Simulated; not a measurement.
CeCoSi:

```xyz
6
Lattice="4.0243 0.0000 0.0000 0.0000 4.0243 0.0000 0.0000 0.0000 6.8434" Properties=species:S:1:pos:R:3 pbc="T T T"
Ce    2.0122    0.0000    4.6757
Ce    0.0000    2.0122    2.1678
Co    2.0122    2.0122    0.0000
Co    0.0000    0.0000    0.0000
Si    2.0122    0.0000    1.1590
Si    0.0000    2.0122    5.6844
```

The cell is a database's computed one.

Alike in all runs: program unnamed; functional PBEsol; potentials or basis built-in PAW; cutoff 420 eV (not typed: the program's choice for these potentials); k mesh 7 × 7 × 4; occupations fermi-dirac, width 0.05 eV.

The same cell was started in several ways:

```tsv
start	free energy over the lowest (meV/atom)	net moment (μB)	site or absolute moments (μB)	gap
collinear spin, ferromagnetic start of up to 2 μB	0.0	0.74	Ce +0.69; Co -0.57; Si -0.00	none (metal or under the smearing width)
collinear spin, ferromagnetic start of up to 3.5 μB	0.0	0.74	Ce +0.69; Co -0.57; Si -0.00	none (metal or under the smearing width)
no spin polarisation	21.6	-	-	none (metal or under the smearing width)
collinear spin, random start of up to 1.38 μB	0.2	2.46	Ce +0.60; Co +0.47; Si -0.01	none (metal or under the smearing width)
collinear spin, ferrimagnetic start of up to 2 μB	0.2	2.46	Ce +0.60; Co +0.47; Si -0.01	none (metal or under the smearing width)
```

Allowing spin polarisation gains 22 meV/atom. A still lower state may exist.

Caveats: without U or exact exchange the f levels are misplaced, which can close gaps and shift moments and volumes; the magnetic or orbital state may not be the lowest (some runs); spin-orbit coupling is left out, which moves the levels of the heavy elements (some runs); the starting moments weren't kept (some runs).

Cost: 5 timed runs behind this (PBEsol single point; inputs of 6 atoms) took 12 s to 2.5 min of wall time each (median 92 s), on one thread of Intel Xeon at 2.3 GHz. Launch command: `dft run input.yaml --threads 1 --pin off --max-ram 3584MiB --backend cpu --events-out ev --progress --plain --runs-dir out`. The hosts were shared with other jobs. The program was a development build.
